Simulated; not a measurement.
**CuCl2: relaxation of cell and atoms with r2SCAN+U**

The system is CuCl2.

```
Cu Cl
1.0
    -2.25486    2.25486    6.85990
     2.25486   -2.25486    6.85990
     2.25486    2.25486   -6.85990
Cu Cl
1 2
Cartesian
  0.0000 0.0000 0.0000
  2.2549 0.0000 0.0000
  0.0000 2.2549 0.0000
```

Measurements of this composition are mostly on another form, of space group No. 12.

```yaml
Program: an electronic-structure code
Task: relaxation of cell and atoms
Functional: r2SCAN
Potentials_or_basis: built-in PAW
Cutoff: "500 eV (not typed: the program's choice for these potentials)"
k_mesh: 8 × 8 × 8
Occupations: fermi-dirac, width 0.05 eV
Spin: no spin polarisation
Hubbard_terms: Cu d U = 3 eV
Hubbard_projectors: ortho-atomic (the default)
Double_counting: fll (the default)
```

* Relaxed volume: 25.73 Å³/atom
* Relaxed cell: a = 4.963 Å, b = 4.963 Å, c = 4.963 Å, α = 126.03°, β = 126.03°, γ = 79.84°
* Space group after relaxing (to 0.05 Å): I4/mmm (No. 139)
* Energy gained by relaxing: 25.2 meV/atom
* Ionic steps: 15
* Pressure after relaxing: 0.0 GPa
* Band gap on the k mesh: none (metal or under the smearing width)

The path:
| step | energy change (eV) | largest force (eV/Å) | volume (Å³) |
| --- | --- | --- | --- |
| 1 | 0.0000 | 0.0000 | 139.51 |
| 2 | -0.0002 | 0.0000 | 139.23 |
| 3 | -0.0003 | 0.0000 | 138.87 |
| 4 | -0.0004 | 0.0000 | 138.82 |
| 5 | -0.0015 | 0.0000 | 131.93 |
| 6 | -0.0030 | 0.0000 | 125.13 |
| 7 | -0.0053 | 0.0000 | 118.42 |
| 8 | -0.0092 | 0.0000 | 111.69 |
| 9 | -0.0157 | 0.0000 | 104.95 |
| 10 | -0.0264 | 0.0000 | 98.06 |
| 11 | -0.0424 | 0.0000 | 91.23 |
| 12 | -0.0627 | 0.0000 | 84.42 |
| 13 | -0.0776 | 0.0000 | 77.62 |
| 14 | -0.0778 | 0.0000 | 77.19 |
| 15 | -0.0757 | 0.0000 | 77.19 |

Final structure:
```xyz
3
Lattice="-2.2517 2.2517 3.8061 2.2517 -2.2517 3.8061 2.2517 2.2517 -3.8061" Properties=species:S:1:pos:R:3 pbc="T T T"
Cu    0.0000    0.0000    0.0000
Cl    2.2517    0.0000    0.0000
Cl    0.0000    2.2517    0.0000
```

Levels at points of the mesh, in eV from the Fermi level:
| k point | band 13 | band 14 | band 15 | band 16 | band 17 | band 18 | band 19 | band 20 | band 21 |
| --- | --- | --- | --- | --- | --- | --- | --- | --- | --- |
| (0.00, 0.00, 0.00) | -1.91 | -1.65 | -1.40 | -0.70 | -0.70 | 3.91 | 7.35 | 9.73 | 9.76 |
| (0.00, 0.00, -0.50) | -1.40 | -0.95 | -0.33 | 0.24 | 2.04 | 5.59 | 8.83 | 9.42 | 9.82 |
| (0.00, -0.50, 0.00) | -1.82 | -1.60 | -0.76 | -0.73 | -0.59 | 7.19 | 7.42 | 10.36 | 10.80 |
| (-0.50, -0.50, -0.50) | -2.23 | -1.91 | -0.64 | -0.64 | -0.57 | 4.09 | 8.47 | 9.46 | 11.42 |

Eigenvalues of the final occupation matrices:
```
  site  spin  trace               eigenvalues
site 1     1   4.81  0.83 0.99 1.00 1.00 1.00
```

Wall time 8.2 min on 2 threads of AMD EPYC 7R43 64-Core Processor (Zen 3), on a shared host, peak memory 1 GiB.

Caveat: the volume moved by over 15 %; the plane-wave basis is chosen anew once the cell has moved, so the energies of steps on either side of that aren't comparable; an odd number of electrons without spin polarisation forces a metal; a magnetic or distorted state may lie lower; the run has no spin polarisation; U without spin polarisation on a metal has little footing; the PAW data sets come from PBE, with cores solved anew for the run's functional, which leaves a small shift of forces and pressure.
